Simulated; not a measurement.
input.yaml

```yaml
crystal:
  lattice:
    - [4.0303095489, 0.0, 0.0]
    - [0.0, 4.0303095489, 0.0]
    - [0.0, 0.0, 4.0303095489]
  atoms:
    - { symbol: Sc, position: [0.0, 0.0, 0.0] }
    - { symbol: F, position: [0.5, 0.0, 0.0] }
    - { symbol: F, position: [0.0, 0.5, 0.0] }
    - { symbol: F, position: [0.0, 0.0, 0.5] }
basis:
  ecutwfc: 500
kpoints:
  mp_grid: { grid: [6, 6, 6] }
  band_path:
    path:
      - [[0.0, 0.0, 0.0], [0.0, 0.5, 0.0], [0.5, 0.5, 0.0], [0.0, 0.0, 0.0], [0.5, 0.5, 0.5], [0.0, 0.5, 0.0]]
      - [[0.5, 0.5, 0.5], [0.5, 0.5, 0.0]]
    npoints: 14
hamiltonian:
  xc: r2scan
scf:
  occupations: { method: gaussian, width: 0.02 }
  n_extra_bands: 10
output:
  forces: true
  stress: true
  eigenvalues: true
  populations: true
  dos: { projected: true, de: 0.02, nscf_kmesh: { grid: [9, 9, 9] } }
  bader: true
```

Command:
```bash
dft run input.yaml --threads 1 --pin off --max-ram 2560MiB --backend cpu --events-out ev --progress --plain --runs-dir out
```

All numbers below come from DFT r2SCAN, scalar-relativistic, plane waves, PAW.

Abridged output:

```
scf.n_extra_bands = 10 over 16 filled bands (N_el = 32.0): the run solves 26 bands
Pseudopotentials: kind: paw
Pseudopotential: Sc, paw, valence charge 11, recommended cutoff 500 eV (meta_gga)
Pseudopotential: F, paw, valence charge 7, recommended cutoff 500 eV (meta_gga)
Functional definition: r2SCAN
Crystal: 4 atoms, lattice volume = 65.466 Å³
Basis set: ecut = 500 eV, 1647 PW (Γ), exchange–correlation on 120×120×120 points (64 copies of the dense FFT grid, shifted against one another)
Bands: 26, of which v1, the nominal top of the filled ones, is band 16 counted from 1 (15 counted from 0)
Symmetry: 48 space group operations
Space group: Pm-3m (ITA 221), of the structure as read, at distance tolerance 4.0e-5 Å
k-points: 20 of 216
Initial density: superposition of atomic densities (neutral atoms: chi_scale 0, normalization atom), corrected by the library's trained network
Initial wavefunctions: pseudopotential atomic-orbital guess
Functional: x = r2scan, c = r2scan; τ floored in thin density (d = 2e-4 eV/Å³)
SCF iter   1: F=—  HF=-4578.163372 eV  |F-HF|=—  |Δ(HF+E_count)|=         —  Δρ=1.31e-2  dr2=1.13e-1  dr2_τ=1.19e-1  ethr=1.77e-3  ⟨swp⟩=6.2  Hψ=2239  notcnv=0
SCF iter   2: F=—  HF=-4578.202903 eV  |F-HF|=—  |Δ(HF+E_count)|=   3.95e-2  Δρ=5.69e-3  dr2=6.23e-3  dr2_τ=3.09e-3  ethr=3.54e-4  ⟨swp⟩=2.2  Hψ=1053  notcnv=0  defer=63
SCF iter   3: F=—  HF=-4578.202082 eV  |F-HF|=—  |Δ(HF+E_count)|=   8.22e-4  Δρ=2.03e-3  dr2=1.39e-3  dr2_τ=2.39e-4  ethr=1.95e-5  ⟨swp⟩=2.1  Hψ=792  notcnv=0  defer=63
SCF iter   4: F=—  HF=-4578.201936 eV  |F-HF|=—  |Δ(HF+E_count)|=   1.46e-4  Δρ=9.71e-4  dr2=2.71e-4  dr2_τ=4.47e-5  ethr=4.33e-6  ⟨swp⟩=2.0  Hψ=559  notcnv=0  defer=63
SCF iter   5: F=—  HF=-4578.201903 eV  |F-HF|=—  |Δ(HF+E_count)|=   3.30e-5  Δρ=2.13e-4  dr2=1.18e-5  dr2_τ=2.07e-6  ethr=8.46e-7  ⟨swp⟩=2.2  Hψ=568  notcnv=0  defer=63
SCF iter   6: F=—  HF=-4578.201905 eV  |F-HF|=—  |Δ(HF+E_count)|=   2.52e-6  Δρ=2.83e-5  dr2=2.80e-7  dr2_τ=2.60e-8  ethr=3.69e-8  ⟨swp⟩=2.0  Hψ=756  notcnv=0  defer=63
SCF iter   7: F=-4578.201906 eV  HF=-4578.201906 eV  |F-HF|=8.41e-9  |Δ(HF+E_count)|=   7.58e-8  Δρ=1.10e-6  dr2=1.51e-9  dr2_τ=6.22e-11  ethr=3.13e-10  ⟨swp⟩=8.7  Hψ=2278  notcnv=0
SCF 1 converged in 7 iterations: F = -4578.201906 eV  dr2 = 1.51e-9
SCF converged after 7 iterations
Free energy (F): -4578.201906 eV
Harris-Foulkes:  -4578.201906 eV  (|F-HF|=8.41e-9)
Internal energy: -4578.201906 eV  (E = F + TS)
E sigma→0 (E₀):  -4578.201906 eV
Fermi energy:    2.586257 eV
--- Per-component energies (eV) ---
  E_band       = -425.399614
  E_kinetic    = 886.577649
  E_local      = -3385.767170  (includes V_loc(G=0)·N_el)
  E_nonlocal   = 293.668596
  E_hartree    = 1282.096524
  E_xc         = -339.746429
  E_vxc        = -493.388744  (∫ρ·V_xc dr)
  E_paw        = -1571.196203  (= ΣΔE_a)
  E_vpaw       = -326.303326  (= ΣTr[D̂ρ^β])
  E_aug_tail   = 0.003330  (compensation charges beyond the density's cutoff)
  E_vtau       = 35.618091  (kinetic-family band-sum trace: ∫τ·v_τ [+ j·A + Jᵃ·Aᵃ] dr)
  E_ewald      = -1743.505536
  E_core_change = -0.332666  (= ΣΔE_core)
  E_smearing   =  0.000000  (= −TS)
--- Forces (eV/Å), atoms counted from 1 ---
  atom   1  Sc     0.00000000     0.00000000     0.00000000
  atom   2  F      0.00000000     0.00000000     0.00000000
  atom   3  F      0.00000000     0.00000000     0.00000000
  atom   4  F      0.00000000     0.00000000     0.00000000
--- Stress (GPa, compression-positive) ---
        0.004409       0.000000       0.000000
        0.000000       0.004409       0.000000
        0.000000       0.000000       0.004409
  P = ⅓ Tr σ = 0.0044 GPa (0.044 kbar)
--- Band table (eV; the first three rows and the last of 20) ---
  k-point 0: bands = ["-48.5780", "-26.2355", "-26.2355", "-26.2355", "-22.0641", "-21.8165", "-21.8165", "-2.6057", "-2.6057", "-2.6057", "-1.4749", "-1.4749", "-1.4749", "-1.4248", "-1.4248", "-1.4248", "6.0777", "6.0777", "6.0777", "7.6934", "7.7156", "7.7156", "16.2005", "16.2005", "17.1370", "17.1370"]
  k-point 1: bands = ["-48.5769", "-26.3683", "-26.2345", "-26.2345", "-22.0099", "-21.8155", "-21.6367", "-2.8742", "-2.5734", "-2.5734", "-1.6875", "-1.5799", "-1.5799", "-1.5034", "-1.4389", "-1.4389", "6.0869", "6.2871", "6.2871", "7.7221", "7.9759", "8.2574", "14.6039", "16.4741", "17.2328", "17.2328"]
  k-point 2: bands = ["-48.5746", "-26.6039", "-26.2325", "-26.2325", "-21.9821", "-21.8132", "-21.2178", "-3.5306", "-2.4806", "-2.4806", "-1.9944", "-1.8373", "-1.8373", "-1.5597", "-1.4374", "-1.4374", "6.1054", "6.7059", "6.7059", "7.7346", "8.6286", "9.3541", "12.7346", "17.1002", "17.5643", "17.5643"]
  k-point 19: bands = ["-48.5645", "-26.7000", "-26.7000", "-26.7000", "-20.9993", "-20.9993", "-20.9993", "-3.9196", "-3.8270", "-3.8270", "-3.0680", "-3.0680", "-3.0680", "-0.9052", "-0.9052", "-0.9052", "7.6023", "7.6023", "7.6023", "10.5012", "10.5012", "11.5496", "15.2904", "15.2904", "15.2904", "15.3478"]
--- Löwdin populations: 4 sites ---
  site symbol q [e]
     0     Sc      9.4539
     1      F      7.4928
     2      F      7.4928
     3      F      7.4928
  spilling = 0.002112 (of n_electrons = 32.000000)
--- Bader charges: 4 sites ---
  site symbol charge [e]  shift [e]
     0     Sc      2.2916     0.0015
     1      F     -0.7639     0.0005
     2      F     -0.7639     0.0005
     3      F     -0.7639     0.0005
  estimated error of the sums over rays = 3.3e-4 e
```

Self-consistency was reached.

It took 37 s on 1 thread of Intel(R) Xeon(R) Platinum 8488C (Sapphire Rapids) (shared host), peak memory 0.47 GiB.